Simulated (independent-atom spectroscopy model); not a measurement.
**Microprobe k-ratios of ScAlCO**

Material: ScAlCO, density 3.593 g/cm³ (from a cell in the Crystallography Open Database). k-ratios are calculated against notional pure-element standards by Monte Carlo with 8000 tracks; absorption is included, secondary fluorescence is not, and H to Be give no line. Absorption of lines under 1 keV comes from tables that are poor there, so their k-ratios are uncertain by tens of per cent; lines near an edge of the matrix are ill-defined too.

Input settings:

```yaml
task: "epma"
elements: ["Sc", "Al", "C", "O"]
counts: [1, 1, 1, 1]
density: 3.593   # g/cm^3
beam_energy: 15.0   # keV
take_off_angle: 40   # deg
```

Beam 15 keV at normal incidence, take-off angle 40°.

| line | mass share (%) | k-ratio | k / mass fraction | escaping fraction | mean depth (nm) |
| --- | --- | --- | --- | --- | --- |
| Sc Kα | 45.0 | 0.407 | 0.90 | 0.96 | 440 |
| Al Kα | 27.0 | 0.210 | 0.78 | 0.70 | 520 |
| C Kα | 12.0 | 0.0384 | 0.32 | 0.12 | 570 |
| O Kα | 16.0 | 0.0285 | 0.18 | 0.11 | 550 |

Run: 0.87 s of CPU time on 1 thread of Intel(R) Xeon(R) Processor @ 2.60GHz (shared host), peak memory 0.87 GiB. The time includes the standards where they had not yet been cached.
